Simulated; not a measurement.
# LaRuSi (LaSiRu-type): a single-point run

Wanted: a converged single-point run for LaRuSi (LaSiRu-type), and a check of what comes out. The structure is shown as the input types it.

Method: DFT PBE, spin-orbit coupling, plane waves, PAW.

1 further run of the same task is left out (it didn't finish).

**1. The structure to begin with**

It takes space group P4/nmm (No. 129, tetragonal). The conventional cell has a = 2.977 Å, b = 2.977 Å, c = 5.026 Å, α = 90.00°, β = 90.00°, γ = 90.00°. La (site symmetry 4mm) is surrounded by 4 Ru at 2.18 Å and 6 Si at 2.24 to 2.60 Å. Around Si (site symmetry 4mm) lie 4 Ru at 1.71 Å and 5 La at 2.24 to 2.42 Å. Ru (site symmetry -4m2) has 4 Si at 1.71 Å as nearest neighbours.

Coordinates:

```xyz
6
Lattice="2.9770 0.0000 0.0000 0.0000 2.9770 0.0000 0.0000 0.0000 5.0257" Properties=species:S:1:pos:R:3 pbc="T T T"
La    1.4885    0.0000    3.4365
La    0.0000    1.4885    1.5892
Si    1.4885    0.0000    0.8318
Si    0.0000    1.4885    4.1940
Ru    0.0000    0.0000    0.0000
Ru    1.4885    1.4885    0.0000
```

**2. The run**

input.yaml reads:

```yaml
crystal:
  lattice:
    - [2.9770384, 0.0, 0.0]
    - [0.0, 2.9770384, 0.0]
    - [0.0, 0.0, 5.02574759]
  atoms:
    - { symbol: La, position: [0.5, 0.0, 0.6837871299] }
    - { symbol: La, position: [0.0, 0.5, 0.3162128701] }
    - { symbol: Si, position: [0.5, 0.0, 0.1655063201] }
    - { symbol: Si, position: [0.0, 0.5, 0.8344936799] }
    - { symbol: Ru, position: [0.0, 0.0, 0.0] }
    - { symbol: Ru, position: [0.5, 0.5, 0.0] }
basis:
  ecutwfc: 420
  ecutrho_ratio: 4
kpoints:
  mp_grid: { grid: [8, 8, 4] }
hamiltonian:
  xc: pbe
scf:
  occupations: { method: gaussian, width: 0.05 }
  max_iter: 50
output:
  forces: true
  stress: true
magnetization:
  noncollinear: true
  spin_orbit: true
```

The run is started by

```
$ dft run input.yaml --threads 4 --pin off --max-ram 8192MiB --backend cpu --events-out ev --progress --plain --runs-dir out
```

Q: Will this input give a usable result? If not, why, and what should change?

This run ends as converged. It gives a pressure of 1045 GPa and a largest force of 45.5 eV/Å, which is large; a structure far from rest gives such values too, whatever the setting.

All distances are much too short, so cores begin to overlap. The shortest distance in the input is 1.71 Å, between atoms 3 (Si) and 5 (Ru).

Fix: restore the intended size.

Time and hardware: of two timed runs behind this (inputs of 6 atoms), the shorter took 23 s of wall time and the longer 5.4 min, on 4 threads of Arm Neoverse V1. The hosts were shared, and the program was a development build.
